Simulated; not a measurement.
Runs of the program on BiO. The structure is trigonal, space group R3m (No. 160). The conventional cell has a = 4.000 Å, b = 4.000 Å, c = 9.367 Å, α = 90.00°, β = 90.00°, γ = 120.00°. Around Bi (site symmetry 3m) lie 4 O at 2.41 to 2.44 Å. O (site symmetry 3m) is surrounded by 4 Bi at 2.41 to 2.44 Å. The cell comes from a database or a generator and needn't be the stable form of this composition.

```csv
task,level,cell,cutoff (eV),gap on the mesh (eV),pressure (GPa),relaxed volume (Å³/atom),largest force (eV/Å)
single point,B3LYP,as given,420,none,0.9,-,0.04
single point,r2SCAN0,as given,500,none,(a),-,0.04
relaxation of cell and atoms,HSE03,relaxed,420,none,0.0,21.07,-
relaxation of cell and atoms,HF,relaxed,420,none,0.0,24.09,-
single point,r2SCAN50,as given,500,none,(b),-,0.05
```

Alike in all rows: potentials or basis built-in PAW; no spin polarisation; k mesh 4 × 4 × 4; smearing fermi-dirac 0.05 eV; the mesh is coarse, so values aren't converged.

**Question.** Estimate the missing entries.

**Answer.** (a) -3.9; (b) -5.8.

Caveats: all runs use coarse meshes; spin-orbit coupling is left out, which moves the levels of the heavy elements; an odd number of electrons without spin polarisation forces a metal; a magnetic or distorted state may lie lower; the PAW data sets come from PBE, with cores solved anew for the run's functional, which leaves a small shift of forces and pressure; the thresholds are loose for stress (some runs); the plane-wave basis is chosen anew once the cell has moved, so the energies of steps on either side of that aren't comparable (some runs).

A k mesh can miss the band edges, and the runs leave out spin-orbit coupling on Bi.

A gap of «none» marks a metal or a gap under the smearing width.

Timing: 5 timed runs behind this (inputs of 2 atoms) took 9.9 s to 2.9 min of wall time each (median 35 s), on 2 threads of AMD EPYC 7R13 (Zen 3) or Intel Xeon Platinum 8259CL (Skylake/Cascade Lake), plus one NVIDIA H100 GPU for 4 of the runs. For example: r2SCAN0 single point, 9.9 s on one NVIDIA H100 GPU, with 2 threads; HF cell relaxation, 2.9 min on one NVIDIA H100 GPU, with 2 threads. The times give a sense of scale, and aren't a controlled comparison. The hosts were shared, and the program was a development build.
